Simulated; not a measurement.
**Energy ranking of LiAuF6 structures**

Computed with DFT r2SCAN, scalar-relativistic, plane waves, PAW. Settings: cutoff 500 eV, Γ-centred meshes no coarser than 0.19 Å⁻¹ for metals and 0.3 Å⁻¹ for insulators (2π included), Gaussian smearing.

These are static lattice energies at zero pressure. The comparison covers the computed candidates alone. Spin–orbit coupling is left out. No run is spin-polarised.

| # | started from | space group | atoms | V (Å³/atom) | ΔE (meV/atom) | gap on mesh (eV) |
| --- | --- | --- | --- | --- | --- | --- |
| 1 | database cell | R-3 (No. 148) | 8 | 12.1 | 0 | 2.65 |
| 2 | sites of a reported ZrTiF6 cell | Fm-3m (No. 225) | 8 | 15.1 | 43 | 2.42 |

The lowest structure: Space group R-3 (No. 148), trigonal, a = 4.965 Å, c = 13.646 Å. Li is coordinated by 6 F at 2.02 Å; Au has 6 F at 1.91 Å; around F lie 1 Au at 1.91 Å and 1 Li at 2.02 Å. Its energy against the elements is -1.636 eV/atom. Formation energies are uncorrected and refer to the lowest elemental structures computed at the same level (F₂ as a molecule).

```xyz
8
Lattice="2.4823 1.4332 4.5487 -2.4823 1.4332 4.5487 0.0000 -2.8663 4.5487" Properties=species:S:1:pos:R:3 pbc="T T T"
Li    0.0000    0.0000    6.8231
Au    0.0000    0.0000    0.0000
F     0.7161    1.4871    7.9875
F     0.9298   -1.3637    7.9875
F    -1.6459   -0.1234    7.9875
F    -0.7161   -1.4871    5.6587
F    -0.9298    1.3637    5.6587
F     1.6459    0.1234    5.6587
```

The second: Space group Fm-3m (No. 225), cubic, a = 7.840 Å. Li is coordinated by 6 F at 2.02 Å; Au is coordinated by 6 F at 1.90 Å; F is coordinated by 1 Au at 1.90 Å and 1 Li at 2.02 Å.

Time and hardware: 7 of the runs behind this took 1 to 82 s of wall time each (median 21 s), on 1 to 4 threads of various AMD EPYC, Arm Neoverse and Intel Xeon processors (where recorded). Launch command of the longest: `dft run input.yaml --threads 1 --pin off --max-ram 2560MiB --backend cpu --events-out ev --progress --plain --runs-dir out`. Some hosts were shared, and the program was a development build.
